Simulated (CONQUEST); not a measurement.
This CONQUEST 1.3 run on HCl needs a look.

Conquest_input

```
IO.Title HCl
IO.Coordinates coords.dat
IO.FractionalAtomicCoords T
IO.Iprint 2
IO.Iprint_init 1
General.NumberOfSpecies 5
General.PseudopotentialType hamann
General.DistanceUnits A
General.FunctionalType 102
General.DifferentFunctional T
AtomMove.TypeOfRun static
AtomMove.FullStress T
Grid.GridCutoff 80
DM.SolutionMethod diagon
Diag.MPMesh T
Diag.GammaCentred T
Diag.MPMeshX 1
Diag.MPMeshY 1
Diag.MPMeshZ 1
Diag.kT 0.00367493
minE.SCTolerance 1e-6
SC.MaxIters 60
IO.AtomChargeOutput T
Spin.SpinPolarised T
Spin.FixSpin F
SC.LinearMixingFactor 0.3
SC.MaxPulay 8
%block ChemicalSpeciesLabel
1 35.450 Cl_1
2 35.450 Cl_2
3 35.450 Cl_3
4 35.450 Cl_4
5 1.010 H
%endblock
%block Cl_1
Atom.SpinNeUp 3.2050
Atom.SpinNeDn 3.7950
%endblock
%block Cl_2
Atom.SpinNeUp 3.7250
Atom.SpinNeDn 3.2750
%endblock
%block Cl_3
Atom.SpinNeUp 3.5550
Atom.SpinNeDn 3.4450
%endblock
%block Cl_4
Atom.SpinNeUp 3.5250
Atom.SpinNeDn 3.4750
%endblock
%block H
Atom.SpinNeUp 0.5000
Atom.SpinNeDn 0.5000
%endblock
```

File coords.dat:

```
    5.0300000000     0.0000000000     0.0000000000
    0.0000000000     5.3500000000     0.0000000000
    0.0000000000     0.0000000000     5.7100000000
8
  0.4997810000   0.0011720000   0.0048360000 1 T T T
  0.4997810000   0.5011720000   0.5048360000 2 T T T
  0.9997810000   0.0011720000   0.5048360000 3 T T T
  0.9997810000   0.5011720000   0.0048360000 4 T T T
  0.4990035000   0.0015410000   0.5134065000 5 T T T
  0.4990035000   0.5015410000   0.0134065000 5 T T T
  0.9990035000   0.0015410000   0.0134065000 5 T T T
  0.9990035000   0.5015410000   0.5134065000 5 T T T
```

Potentials or basis: PseudoDojo NC LDA, DZP, grid cutoff 80 Ha.

The run is started by

```bash
$ OMP_NUM_THREADS=1 Conquest
```

Output:

```text
Simulation cell dimensions:     5.0300 A  x     5.3500 A  x     5.7100 A

      Atomic coordinates (A )
         Atom         X         Y         Z  Species
            1    4.7506    0.0118    0.0522        1
            2    4.7506    5.0669    5.4474        2
            3    9.5032    0.0118    5.4474        3
            4    9.5032    5.0669    0.0522        4
            5    4.7432    0.0156    5.5398        5
            6    4.7432    5.0706    0.1447        5
            7    9.4959    0.0156    0.1447        5
            8    9.4959    5.0706    5.5398        5

         Monkhorst-Pack mesh:   1 x   1 x   1 gamma-centred
        This calculation includes non-local pseudopotentials,
         with a maximum core radius of      6.72726398

    Job title: HCl
[... 191 lines left out ...]
          Total number of electrons        :        32.000030427929886
          Number of electrons spin up      :        16.111577628428801
          Number of electrons spin down    :        15.888452799501081
          Spin polarisation (NeUP - NeDN)  :         0.223124828927720
    PulayMixSC: Pulay iteration    51 residual:              0.14583E-02
          Harris-Foulkes Energy            :       -67.625570668807455 Ha
          GroundState Energy (E-(1/2)TS)   :       -67.637047364762211 Ha
          Free Energy (E-TS)               :       -67.648524060716966 Ha
          DFT Total Energy                 :       -67.045934507787535 Ha
          Total number of electrons        :        32.000029949023769
          Number of electrons spin up      :        16.112584355260651
          Number of electrons spin down    :        15.887445593763120
          Spin polarisation (NeUP - NeDN)  :         0.225138761497531
[... 11 lines left out ...]
          GroundState Energy (E-(1/2)TS)   :       -67.608543763340833 Ha
          Free Energy (E-TS)               :       -67.624704625423149 Ha
          DFT Total Energy                 :       -67.590060283703338 Ha
          Total number of electrons        :        32.000030147623178
          Number of electrons spin up      :        16.122632892078364
          Number of electrons spin down    :        15.877397255544812
          Spin polarisation (NeUP - NeDN)  :         0.245235636533552
    PulayMixSC: Pulay iteration    54 residual:              0.10578E-02
          Harris-Foulkes Energy            :       -67.592423687104187 Ha
          GroundState Energy (E-(1/2)TS)   :       -67.608595890780236 Ha
          Free Energy (E-TS)               :       -67.624768094456272 Ha
          DFT Total Energy                 :       -67.583023215690076 Ha
          Total number of electrons        :        32.000030105480555
          Number of electrons spin up      :        16.127858189510157
          Number of electrons spin down    :        15.872171915970398
```

**Question.** Diagnose the run.

**Answer.** The run was cut off at its time limit. The input holds a flaw that was put in on purpose: one k-point for a small cell (Diag.MPMeshX = 1; Diag.MPMeshY = 1; Diag.MPMeshZ = 1).

The revPBE single point behind this was stopped at its time limit after 2.5 min of wall time on one thread of AMD EPYC 7R43 (Zen 3). The host was shared, so the time is rough.
